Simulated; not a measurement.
TiCo (P4/mmm), DFT, LDA, all-electron LAPW, scalar-relativistic.

Command: `dft run input.yaml --threads 2 --pin off --max-ram 4096MiB --backend cpu --events-out ev --progress --plain --runs-dir out`

```yaml
crystal:
  lattice:
    - [3.016427615, 0.0, 0.0]
    - [0.0, 3.016427615, 0.0]
    - [0.0, 0.0, 2.9263887702]
  atoms:
    - { symbol: Ti, position: [0.0, 0.0, 0.0] }
    - { symbol: Co, position: [0.5, 0.5, 0.5], spin: 0.4 }
magnetization:
  spin_polarized: true
kpoints:
  mp_grid: { grid: [12, 12, 12] }
scf:
  occupations: { method: fermi_dirac, width: 0.05 }
  lower_state_search: "off"
hamiltonian:
  xc: lda
  pseudopotentials: { kind: all_electron, lapw: { basis_error: 0.001 } }
output:
  forces: true
  stress: true
  eigenvalues: true
  eigenstates:
    nscf_kmesh: { grid: [12, 12, 12] }
    top_band: c23
    magnetocrystalline_anisotropy: {}
```

Task: How does this run end?

Result: The input was rejected before any iteration. The one-run force-theorem output is served on PAW, not on LAPW.
```
Error: hamiltonian.pseudopotentials.kind: all_electron, on LAPW, beside a feature not built for it (output.eigenstates.paw_projections: true / output.eigenstates.exchange_field: true / output.eigenstates.exchange_couplings / output.eigenstates.magnetocrystalline_anisotropy; output.eigenstates.magnetocrystalline_anisotropy) — this kind: all_electron run is on LAPW (the input types lapw, or this build lists no dataset of some species for it), which doesn't serve the settings named, or a reason given rules them out; change or remove each, or, where each species has a listed dataset, leave lapw and dirac_shells out and run without spin–orbit coupling, or set another kind (and leave the keys of all_electron out)
```

Cost: the run behind this (2 atoms in its input) lasted 0.11 s of wall time on 2 threads of Arm Neoverse V2, with a peak memory of 0.058 GiB. The host was shared with other jobs. The program was a development build.
